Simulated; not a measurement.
# Al2O3 (C2/c): notebook, part 2 of 2

The steps go on from the part before.

### Step 4. Single point, PBE

Input file input.yaml:

```yaml
crystal:
  lattice:
    - [4.4334771845, -2.8698963189, 0.0]
    - [4.4334771845, 2.8698963189, 0.0]
    - [-2.1885524425, 0.0, 4.657856567]
  atoms:
    - { symbol: Al, position: [0.742024, 0.927251, 0.418957] }
    - { symbol: Al, position: [0.257976, 0.072749, 0.581043] }
    - { symbol: Al, position: [0.927251, 0.742024, 0.918957] }
    - { symbol: Al, position: [0.072749, 0.257976, 0.081043] }
    - { symbol: O, position: [0.392686, 0.180622, 0.354953] }
    - { symbol: O, position: [0.957358, 0.042642, 0.25] }
    - { symbol: O, position: [0.819378, 0.607314, 0.145047] }
    - { symbol: O, position: [0.607314, 0.819378, 0.645047] }
    - { symbol: O, position: [0.042642, 0.957358, 0.75] }
    - { symbol: O, position: [0.180622, 0.392686, 0.854953] }
hamiltonian:
  xc: pbe
  pseudopotentials: { kind: paw }
kpoints:
  mp_grid: { grid: [10, 10, 10] }
scf:
  occupations: { method: fermi_dirac, width: 0.05 }
output:
  forces: true
  stress: true
  eigenvalues: true
```

Potentials or basis: built-in PAW.

Started as:

```console
$ dft run input.yaml --threads 4 --pin off --max-ram 11264MiB --backend cpu --events-out ev --progress --plain --runs-dir out
```

Output:

```text
Warning: RAYON_NUM_THREADS=4 ignored (pool sized by the plan → 4); use --threads N
Engine: dft, aarch64-unknown-linux-gnu
Pseudopotentials: kind: paw
Pseudopotential: Al, paw, valence charge 3, recommended cutoff 420 eV (normal), Al.paw
Pseudopotential: O, paw, valence charge 6, recommended cutoff 420 eV (normal), O.paw
Functional definition: PBE
  parameter kappa = 0.804
  parameter beta = 0.06672455060314922
  exchange = pbe_x(kappa = kappa, mu = beta*pi^2/3)
  correlation = pbe_c(beta = beta)
Crystal: 10 atoms, lattice volume = 118.530 Å³
Basis set: ecut = 420 eV, 2313 PW (Γ), exchange–correlation on 72×72×72 points (8 copies of the dense FFT grid, shifted against one another)
Bands: 34, of which v1, the nominal top of the filled ones, is band 24 counted from 1 (23 counted from 0)
Symmetry: 4 space group operations
Space group: C2/c (ITA 15), of the structure as read, at distance tolerance 4.9e-5 Å
k-points: 282 of 1000
Non-local potential: Al, projectors of the file, l = 0: 2, l = 1: 2, l = 2: 1
Non-local potential: O, projectors of the file, l = 0: 2, l = 1: 2, l = 2: 1
PAW form: soft (Blöchl's): semilocal exchange-correlation on the pseudo side does not see the compensation charge
PAW one-centre angular grid: Al, 110 points (default); XC on 64 Gauss nodes
PAW one-centre angular grid: O, 110 points (default); XC on 64 Gauss nodes
Initial density: superposition of atomic densities (neutral atoms: chi_scale 0, normalization atom), corrected by the library's trained network
Initial wavefunctions: pseudopotential atomic-orbital guess
Functional: x = pbe(κ = 0.804, μ = 0.2195149727645171), c = pbe(β = 0.06672455060314922)
SCF iter   1: F=—  HF=-5568.664197 eV  |F-HF|=—  |Δ(HF+E_count)|=         —  Δρ=2.27e-3  dr2=4.17e-3  ethr=1.77e-3  ⟨swp⟩=6.8  Hψ=49530  notcnv=0  defer=150
preconditioner: auto → Resta (q_TF=auto, 2.347 Å⁻¹)  ε∞=3.2  [insulator: Δε(μ)=4.592 eV  Ē_g=15.862 eV  σ=0.050 eV  W_gap=1.00  n_scr=20 (ndim 8)  ℏωp=23.6 eV  f_vac=0.097  D(μ)=0.00/eV (n_scr^D=0)  ε∞_Penn≈3.2]
SCF iter   2: F=—  HF=-5568.666150 eV  |F-HF|=—  |Δ(HF+E_count)|=   1.95e-3  Δρ=1.17e-3  dr2=9.38e-4  ethr=8.69e-6  ⟨swp⟩=2.0  Hψ=18309  notcnv=0  defer=573
SCF iter   3: F=—  HF=-5568.666829 eV  |F-HF|=—  |Δ(HF+E_count)|=   6.79e-4  Δρ=5.51e-4  dr2=2.68e-4  ethr=1.95e-6  ⟨swp⟩=2.4  Hψ=14437  notcnv=0  defer=332
automatic band count: iteration 3 solves 33 bands in place of 34: the levels show a gap, and the empty bands left out lie too high to hold charge; the band table lists the bands solved (type scf.n_extra_bands for more)
SCF iter   4: F=—  HF=-5568.667109 eV  |F-HF|=—  |Δ(HF+E_count)|=   2.80e-4  Δρ=1.05e-4  dr2=1.19e-5  ethr=5.58e-7  ⟨swp⟩=2.0  Hψ=13178  notcnv=0  defer=332
SCF iter   5: F=—  HF=-5568.667118 eV  |F-HF|=—  |Δ(HF+E_count)|=   9.62e-6  Δρ=1.91e-5  dr2=3.42e-7  ethr=2.48e-8  ⟨swp⟩=2.0  Hψ=13528  notcnv=0  defer=332
SCF iter   6: F=-5568.667119 eV  HF=-5568.667119 eV  |F-HF|=1.61e-8  |Δ(HF+E_count)|=   6.73e-7  Δρ=5.82e-6  dr2=3.31e-8  ethr=2.08e-10  ⟨swp⟩=11.1  Hψ=46763  notcnv=0
SCF 1 converged in 6 iterations: F = -5568.667119 eV  dr2 = 3.31e-8
SCF converged after 6 iterations
Free energy (F): -5568.667119 eV
Harris-Foulkes:  -5568.667119 eV  (|F-HF|=1.61e-8)
Internal energy: -5568.667119 eV  (E = F + TS)
E sigma→0 (E₀):  -5568.667119 eV
Fermi energy:    5.988898 eV
--- Per-component energies (eV) ---
  E_band       = -123.727842
  E_kinetic    = 1172.575460
  E_local      = -2772.051957  (includes V_loc(G=0)·N_el)
  E_nonlocal   = 325.250341
  E_hartree    = 1037.312183
  E_xc         = -609.496085
  E_vxc        = -691.071383  (∫ρ·V_xc dr)
  E_paw        = -2821.588425  (= ΣΔE_a)
  E_vpaw       = -233.071116  (= ΣTr[D̂ρ^β])
  E_aug_tail   = 0.015037  (compensation charges beyond the density's cutoff)
  E_ewald      = -1900.683675
  E_smearing   = -0.000000  (= −TS)
  E_closure    = 0.000000  (closes the sum)
  Σ components = -5568.667119   (vs F -5568.667119, Δ=0.00e0)
--- Forces (eV/Å), atoms counted from 1 ---
  atom   1  Al     0.00840342    -0.03840436     0.01817267
  atom   2  Al    -0.00840342     0.03840436    -0.01817267
  atom   3  Al     0.00840342     0.03840436     0.01817267
  atom   4  Al    -0.00840342    -0.03840436    -0.01817267
  atom   5  O      0.02995801    -0.03217735    -0.02004378
  atom   6  O      0.00000000    -0.00823404     0.00000000
  atom   7  O     -0.02995801    -0.03217735     0.02004378
  atom   8  O     -0.02995801     0.03217735     0.02004378
  atom   9  O      0.00000000     0.00823404     0.00000000
  atom  10  O      0.02995801     0.03217735    -0.02004378
  max |Σ_I F_I| component: 0.00e0 eV/Å
--- Stress (GPa, compression-positive) ---
        0.486386       0.000000       0.154263
        0.000000       0.610370       0.000000
        0.154250       0.000000       0.860090
  P = ⅓ Tr σ = 0.6523 GPa (6.523 kbar)
--- Band table (eV; the first three rows and the last of 282) ---
  k-point 0: bands = ["-14.8842", "-13.3936", "-13.2174", "-13.1155", "-12.7956", "-12.3975", "-2.7032", "-2.4931", "-1.2572", "-0.9209", "-0.4145", "-0.1143", "0.6047", "0.9159", "0.9448", "1.7634", "2.0021", "2.2618", "2.6097", "2.6506", "2.9754", "2.9957", "3.5056", "3.5954", "8.1987", "11.9886", "12.8974", "12.9850", "13.2146", "13.5065", "13.6104", "14.0384", "15.0142"]
  k-point 1: bands = ["-14.8552", "-13.4482", "-13.2208", "-13.1129", "-12.7780", "-12.4016", "-2.6332", "-2.4873", "-1.2723", "-0.9339", "-0.3706", "-0.1408", "0.7202", "0.7565", "1.1424", "1.7201", "2.0208", "2.0728", "2.4971", "2.7176", "2.9792", "3.0007", "3.4755", "3.5741", "8.3604", "12.0306", "12.7750", "12.8696", "13.1276", "13.2725", "13.8746", "14.2938", "15.0155"]
  k-point 2: bands = ["-14.7695", "-13.5900", "-13.2266", "-13.1177", "-12.7312", "-12.4152", "-2.4693", "-2.4560", "-1.3244", "-0.8772", "-0.2529", "-0.2033", "0.6030", "0.9739", "1.3739", "1.6466", "1.6593", "2.0435", "2.2637", "2.7661", "2.9552", "2.9930", "3.4324", "3.5124", "8.7914", "12.0592", "12.3976", "12.5937", "13.0866", "13.2692", "14.1743", "14.6667", "15.0993"]
  k-point 281: bands = ["-14.0576", "-14.0576", "-13.3380", "-13.3380", "-12.6470", "-12.6470", "-1.6220", "-1.6220", "-0.9879", "-0.9879", "-0.2097", "-0.2097", "0.8122", "0.8122", "1.3516", "1.3516", "1.7454", "1.7454", "1.8563", "1.8563", "2.8323", "2.8323", "2.9938", "2.9938", "11.3023", "11.3023", "12.6758", "12.6758", "13.7637", "13.7637", "14.3325", "14.3325", "15.0628"]
```

Run time: 15 s. Hardware: 4 threads of Arm Neoverse V1, shared host; peak memory 0.98 GiB.

Results:

```
Free energy            : -5568.6671 eV
Pressure               : 0.7 GPa
Largest force          : 0.048 eV/Å
Band gap on the k mesh : 4.59 eV, indirect (least direct gap 4.60 eV)
```

Forces in eV/Å, atoms in the order of the input:
```
Al   0.008 -0.038  0.018
Al  -0.008  0.038 -0.018
Al   0.008  0.038  0.018
Al  -0.008 -0.038 -0.018
O    0.030 -0.032 -0.020
O    0.000 -0.008  0.000
O   -0.030 -0.032  0.020
O   -0.030  0.032  0.020
O    0.000  0.008  0.000
O    0.030  0.032 -0.020
```

Stress tensor (GPa, compression positive):
```
0.49 0.00 0.15
0.00 0.61 0.00
0.15 0.00 0.86
```

Levels at points of the mesh, in eV from the valence-band top:
```
              k point  band 21  band 22  band 23  band 24  band 25  band 26  band 27  band 28
   (0.00, 0.00, 0.00)    -0.63    -0.61    -0.10    -0.01     4.59     8.38     9.29     9.38
  (0.00, 0.00, -0.50)    -0.49    -0.49    -0.38    -0.38     7.10     7.10     8.32     8.32
  (0.00, -0.50, 0.00)    -0.93    -0.72    -0.59    -0.32     6.61     7.65     8.71     8.75
 (0.00, -0.50, -0.50)    -0.95    -0.53    -0.30    -0.25     7.46     7.97     8.42     9.16
 (-0.50, -0.50, 0.00)    -1.00    -0.50    -0.32    -0.27     7.40     7.50     8.69     9.54
(-0.50, -0.50, -0.50)    -0.77    -0.77    -0.61    -0.61     7.70     7.70     9.07     9.07
```

Caveat: the pressure holds a Pulay correction of +0.6 GPa for the finite cutoff.

### Step 5. Summary

```tsv
task	level	cell	k mesh	cutoff (eV)	gap on the mesh (eV)	pressure (GPa)	largest force (eV/Å)
relaxation of cell and atoms	PBE+D3(BJ)	relaxed	6 × 6 × 6	420	4.70	0.0	-
single point	PBE	as given	6 × 6 × 6	600	4.60	0.7	0.05
single point	PBE	as given	10 × 10 × 10	420	4.59	0.7	0.05
```

Alike in all rows: potentials or basis built-in PAW; no spin polarisation; smearing fermi-dirac 0.05 eV.

Caveats: the plane-wave basis is chosen anew once the cell has moved, so the energies of steps on either side of that aren't comparable (some runs).

Total energies depend on the potentials used, so only differences within one code and one set of settings carry meaning.
